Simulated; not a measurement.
Runs of the program on SiO2. The structure is tetragonal, space group I-42d (No. 122). Conventional cell: a = 4.955 Å, b = 4.955 Å, c = 7.311 Å, α = 90.00°, β = 90.00°, γ = 90.00°. Around Si (site symmetry -4) lie 4 O at 1.61 Å. O (site symmetry 2) has 2 Si at 1.61 Å as nearest neighbours. The cell comes from a database or a generator and needn't be the stable form of this composition.

```tsv
level	cell	target pressure (GPa)	gap on the mesh (eV)	pressure (GPa)	relaxed volume (Å³/atom)
PBE	relaxed to 20 GPa	20	(b)	20.0	-
PBEsol	relaxed	-	5.82	0.0	(a)
LDA	relaxed	-	5.75	0.0	14.80
PBE	relaxed	-	5.74	0.0	15.52
PBE	relaxed	0	5.74	0.0	15.52
```

Alike in all rows: task relaxation of cell and atoms; potentials or basis built-in PAW; no spin polarisation; k mesh 8 × 8 × 8; cutoff (eV) 420; smearing fermi-dirac 0.05 eV.

Task: Fill in the values left out.

Result: (a) 15.17; (b) 6.38.

Caveats: the plane-wave basis is chosen anew once the cell has moved, so the energies of steps on either side of that aren't comparable; the PAW data sets come from PBE, with cores solved anew for the run's functional, which leaves a small shift of forces and pressure (some runs); the volume moved by over 15 % (some runs).

A k mesh can miss the band edges.

Wall time of the runs with 6 atoms in the input: LDA cell relaxation, 40 s; PBEsol cell relaxation, 40 s; PBE cell relaxation (3 runs), 52 s to 1.9 min each. They ran on 2 threads of Arm Neoverse V1. Each time covers all that its run computed. The hosts were shared with other jobs. The program was a development build.
